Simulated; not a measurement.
# GeP: the cost of one run

Computed with an electronic-structure code (DFT PBE, scalar-relativistic, plane waves, PAW, unless a step's input says otherwise).

## (1) Starting point

Symmetry: I4mm, No. 107, tetragonal system. The conventional cell has a = 3.544 Å, b = 3.544 Å, c = 5.581 Å, α = 90.00°, β = 90.00°, γ = 90.00°. Ge (site symmetry 4mm) is surrounded by 5 P at 2.38 to 2.54 Å. Around P (site symmetry 4mm) lie 5 Ge at 2.38 to 2.54 Å.

Coordinates:

```cif
data_structure
_symmetry_space_group_name_H-M 'I4mm'
_symmetry_Int_Tables_number 107
_cell_length_a 3.5440
_cell_length_b 3.5440
_cell_length_c 5.5810
_cell_angle_alpha 90.000
_cell_angle_beta 90.000
_cell_angle_gamma 90.000
_cell_volume 70.10
loop_
_atom_site_label
_atom_site_type_symbol
_atom_site_symmetry_multiplicity
_atom_site_Wyckoff_symbol
_atom_site_fract_x
_atom_site_fract_y
_atom_site_fract_z
_atom_site_occupancy
Ge1 Ge 2 a 0.00000 0.00000 0.00000 1
P1 P 2 a 0.00000 0.00000 0.42700 1
```

The cell is taken as given, not relaxed at this level.

## (2) The perfect supercell on the trajectory's mesh

Input file input.yaml:

```yaml
crystal:
  lattice:
    - [0.0, -7.088, 0.0]
    - [-7.088, 0.0, 0.0]
    - [3.544, 3.544, -5.581]
  atoms:
    - { symbol: Ge, position: [0.5, 0.5, 0.0] }
    - { symbol: Ge, position: [0.5, 0.5, 0.5] }
    - { symbol: Ge, position: [0.5, 0.0, 0.0] }
    - { symbol: Ge, position: [0.5, 0.0, 0.5] }
    - { symbol: Ge, position: [0.0, 0.5, 0.0] }
    - { symbol: Ge, position: [0.0, 0.5, 0.5] }
    - { symbol: Ge, position: [0.0, 0.0, 0.0] }
    - { symbol: Ge, position: [0.0, 0.0, 0.5] }
    - { symbol: P, position: [0.2865, 0.2865, 0.573] }
    - { symbol: P, position: [0.2865, 0.2865, 0.073] }
    - { symbol: P, position: [0.2865, 0.7865, 0.573] }
    - { symbol: P, position: [0.2865, 0.7865, 0.073] }
    - { symbol: P, position: [0.7865, 0.2865, 0.573] }
    - { symbol: P, position: [0.7865, 0.2865, 0.073] }
    - { symbol: P, position: [0.7865, 0.7865, 0.573] }
    - { symbol: P, position: [0.7865, 0.7865, 0.073] }
  symmetry: { detect: false }
basis:
  ecutwfc: 420
kpoints:
  mp_grid: { grid: [2, 2, 2], shift: [0.5, 0.5, 0.5] }
hamiltonian:
  xc: pbe
scf:
  occupations: { method: gaussian, width: 0.1 }
output:
  forces: true
  stress: true
  eigenvalues: true
```

Started as:

```sh
> dft run input.yaml --threads 4 --pin off --max-ram 5120MiB --backend cpu --events-out ev --progress --plain --runs-dir out
```

Q: Estimate wall time and peak memory on 4 threads of Arm Neoverse N1, shared host.

About 5 s, with a peak of 0.79 GiB.
